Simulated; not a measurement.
This Nb₃B₂ structure is the end of a relaxation. The cell was found from a structure generator's guess, not taken from experiment.

The calculation used DFT PBE, scalar-relativistic, plane waves, PAW. Cutoff 420 eV, Γ-centred mesh, Gaussian smearing, no spin polarisation.

```
Nb B
1.0
     2.54090   -4.80122    0.00000
     2.54090    4.80122    0.00000
     0.00000    0.00000    5.58021
Nb B
6 4
Direct
  0.50000 0.50000 0.00000
  0.00000 0.00000 0.50000
  0.67352 0.32648 0.41597
  0.17352 0.82648 0.08403
  0.82648 0.17352 0.91597
  0.32648 0.67352 0.58403
  0.39709 0.10291 0.75000
  0.60291 0.89709 0.25000
  0.89709 0.60291 0.75000
  0.10291 0.39709 0.25000
```

Formation energies are uncorrected and refer to the elements' standard structures at the same level.

Q: Find its symmetry and describe it.

A: Cmce (No. 64). Conventional cell: a = 5.082 Å, b = 9.602 Å, c = 5.580 Å. Nb on a site of symmetry 2/m is surrounded by 4 B at 2.36 Å and 2 Nb at 2.86 Å; Nb on a site of symmetry m has 4 B at 2.27–2.33 Å and 1 Nb at 2.86 Å; B is surrounded by 6 Nb at 2.27–2.36 Å and 2 B at 2.54 Å.

Q: What is its formation energy per atom?

A: −0.31 eV/atom.

Q: Is it a metal?

A: Yes, bands cross the Fermi level on the 8×8×8 mesh.

The last run used an 8×8×8 mesh for its 10-atom cell and Gaussian smearing of 0.10 eV. This cell was reached by moving the atoms of another relaxed cell at random and relaxing again, last within the group found; it had no such test of its own. Another cell of Nb3B2 relaxed alike, in P4/mbm (a Materials Project cell), lies 0.35 eV/atom lower, so this cell isn't the stable form at this level.

Wall time of the runs with 10 atoms in the input, where recorded: PBE single point (2 runs), 3.7 to 17 s each; PBE cell relaxation (3 runs), 18 s to 2.1 min each. They ran on one thread of Intel Xeon 6975P-C (Granite Rapids). Launch command: `dft run input.yaml --threads 1 --pin off --max-ram 2560MiB --backend cpu --events-out ev --progress --plain --runs-dir out`. The times give a sense of scale, and aren't a controlled comparison. The hosts were shared, and the program was a development build.
